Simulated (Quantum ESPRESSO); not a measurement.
SmS under changes of volume

One of the cells (25.412 Å³/atom); the others are scaled copies at fixed shape and fractional positions:

```
Sm S
1.0
     0.00000    2.94000    2.94000
     2.94000    0.00000    2.94000
     2.94000    2.94000    0.00000
Sm S
1 1
Direct
  0.50000 0.50000 0.50000
  0.00000 0.00000 0.00000
```

```yaml
Program: Quantum ESPRESSO 7.5
Functional: PBEsol
Potentials_or_basis: SSSP 1.3 efficiency PBE
Cutoff: 748 eV
Density_cutoff: 5987 eV
k_mesh: 8 × 8 × 8
Occupations: fermi-dirac, width 0.05 eV
Spin: collinear spin, ferromagnetic start
Starting_moments: "[5.0, 0.0] μB"
```

```tsv
volume (Å³/atom)	energy over the lowest point (meV/atom)	pressure (GPa)	moment (μB per cell)
23.887	0.00	-2.4	5.87
24.396	9.87	-3.6	5.88
24.904	23.25	-4.6	5.89
25.412	39.62	-5.5	5.90
25.920	58.53	-6.2	5.92
26.429	?	?	?
26.937	102.70	-7.5	5.95
```

Problem. What does the run at 26.429 Å³/atom give?

Solution. Energy over the lowest point 79.63 meV/atom; pressure -6.9 GPa; moment 5.93 μB per cell.

Worked out: A Birch-Murnaghan fit of order 3 (a polynomial in V^(-2/3)) to the other rows has no minimum within the range. It gives 79.71 meV/atom at 26.429 Å³/atom, against the run's 79.63, and -dE/dV = -7.0 GPa, against -6.9. A straight line through the other rows of the moment, of slope 0.0264 μB per Å³/atom, gives 5.93 μB, against the run's 5.93.

Energies are extrapolated to zero smearing.

Caveats: the potentials were made for another functional, which shifts forces and pressure; the magnetic or orbital state may not be the lowest; without U or exact exchange the f levels are misplaced, which can close gaps and shift moments and volumes.

Time and hardware: 7 timed runs behind this (PBEsol single point; inputs of 2 atoms) needed 2.4 to 3.6 min of wall time each (median 3.1 min), on 2 MPI ranks of Intel Xeon Platinum 8375C (Ice Lake). Launch command: `OMP_NUM_THREADS=1 mpirun -n 2 pw.x -nk 2 -in pw.in > pw.out`. The hosts were shared with other jobs, which can slow a run.
